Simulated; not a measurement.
Level of theory: DFT PBE, scalar-relativistic, plane waves, PAW. All cells share a 420 eV cutoff and Γ-centred k meshes spaced at most about 0.3 Å⁻¹ (about 0.25 or finer for metals, 2π included). Spin is collinear.

All energies are static (0 K, no zero-point motion).

Compare these two cells of MnGe, each relaxed at this level.

A. (parallel moments up to 2.0 μB)

```yaml
crystal:
  lattice:
    - [2.77567, 0.00000, 0.00000]
    - [0.00000, 2.77567, 0.00000]
    - [0.00000, 0.00000, 3.47670]
  atoms:
    - { symbol: Mn, position: [0.50000, 0.50000, 0.50000] }
    - { symbol: Ge, position: [0.00000, 0.00000, 0.00000] }
```

B. (parallel moments up to 2.1 μB)

```yaml
crystal:
  lattice:
    - [4.75765, 0.00000, 0.00000]
    - [0.00000, 4.75765, 0.00000]
    - [0.00000, 0.00000, 4.75765]
  atoms:
    - { symbol: Mn, position: [0.63652, 0.13652, 0.36348] }
    - { symbol: Mn, position: [0.13652, 0.36348, 0.63652] }
    - { symbol: Mn, position: [0.36348, 0.63652, 0.13652] }
    - { symbol: Mn, position: [0.86348, 0.86348, 0.86348] }
    - { symbol: Ge, position: [0.34296, 0.84296, 0.65704] }
    - { symbol: Ge, position: [0.84296, 0.65704, 0.34296] }
    - { symbol: Ge, position: [0.65704, 0.34296, 0.84296] }
    - { symbol: Ge, position: [0.15704, 0.15704, 0.15704] }
```

**Question.** Which form is favoured at zero pressure, and by what margin per atom?

**Answer.** B is lower, by 224 meV/atom. A has the CuAu (L1_0) type, space group P4/mmm (No. 123), 13.4 Å³/atom and no gap on its mesh; B has the FeSi (B20) type, space group P2_13 (No. 198), 13.5 Å³/atom and no gap. Counting Ge atoms around Mn (those within 1.25 times the shortest such distance or 1.15 times the sum of covalent radii), A has Mn 8 and B has Mn 7. In A, Mn has 8 Ge at 2.62 Å and 4 Mn at 2.78 Å; Ge is surrounded by 8 Mn at 2.62 Å and 4 Ge at 2.78 Å. In B, around Mn lie 4 Ge at 2.42–2.49 Å, 3 Ge at 2.67 Å and 6 Mn at 2.92 Å; Ge has 4 Mn at 2.42–2.49 Å, 3 Mn at 2.67 Å and 6 Ge at 2.95 Å. Origin: A, invented; B, reached from a Materials Project cell.

The magnetic state reached may not be the lowest. Cells relaxed within their symmetry can be saddle points. Some structure types and database cells were kept out of the candidates from the start, so a known form may be missing.
